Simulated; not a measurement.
HfZn2: frozen-core PAW against all-electron methods

```xyz
6
Lattice="0.0000 3.6600 3.6600 3.6600 0.0000 3.6600 3.6600 3.6600 0.0000" Properties=species:S:1:pos:R:3 pbc="T T T"
Hf    3.6600    3.6600    3.6600
Hf    5.4900    5.4900    5.4900
Zn    0.9150    0.9150    0.9150
Zn    0.9150    2.7450    2.7450
Zn    2.7450    2.7450    0.9150
Zn    2.7450    0.9150    2.7450
```

Atoms are numbered in the order listed.

Conventional cell: a = 7.320 Å, b = 7.320 Å, c = 7.320 Å, α = 90.00°, β = 90.00°, γ = 90.00°. Around Hf (atom 1) lie 12 Zn at 3.03 Å and 4 Hf at 3.17 Å. Around Zn (atom 3) lie 6 Zn at 2.59 Å.

The cell is COD entry 7221109, as deposited and not checked against the literature; nothing was relaxed.

Spin–orbit coupling is left out, though it moves levels of the heavy atoms by tenths of an eV or more.

Levels of theory: DFT, PBE, PAW with the program's default frozen-core files, scalar-relativistic; DFT, PBE, all-electron PAW with datasets made for the crystal, scalar-relativistic; DFT, PBE, all-electron LAPW, scalar-relativistic.

For PAW: a Γ-centred 7×7×7 k mesh, Fermi–Dirac smearing of 0.05 eV, cutoff 420 eV, no spin polarisation. The crystal-made all-electron datasets (AE datasets) take a cutoff of 400 eV at this cell. LAPW targets a basis error of 0.5 meV/atom. The runs share mesh, smearing and spin set-up. Plane-wave (PAW) pressures include the program's estimate of the Pulay term.

Stress and pressure are positive in compression.

No spin–orbit coupling: at heavy atoms the gradients can be off by tens of per cent for that reason.

In a metal, gradients converge slowly with the k mesh: the values move by tens of per cent from one mesh to another, at times in sign, so only the comparison on one mesh counts.

Levels count from the Fermi level.

| quantity | PAW | AE datasets | LAPW |
| --- | --- | --- | --- |
| pressure (GPa) | 1.34 | 1.34 | 1.34 |
| highest filled level at W (eV) | -0.050 | -0.050 | -0.050 |
| lowest empty level at W (eV) | 0.875 | 0.875 | 0.875 |
| highest filled level at U (eV) | -0.654 | -0.654 | -0.654 |
| lowest empty level at U (eV) | 0.118 | 0.118 | 0.118 |
| highest filled level at Γ (eV) | -1.054 | -1.054 | -1.054 |
| lowest empty level at Γ (eV) | 2.378 | 2.379 | 2.379 |
| field gradient Vzz at Zn3 (10²¹ V/m²) | 4.15 | 4.17 | – |

PAW's pressure differs from the LAPW value by about 0.01 GPa or less.

Time and hardware: 3 timed runs behind this (inputs of 6 atoms) needed 23 to 56 s of wall time each, on 2 threads (processor not recorded). The program was a development build.
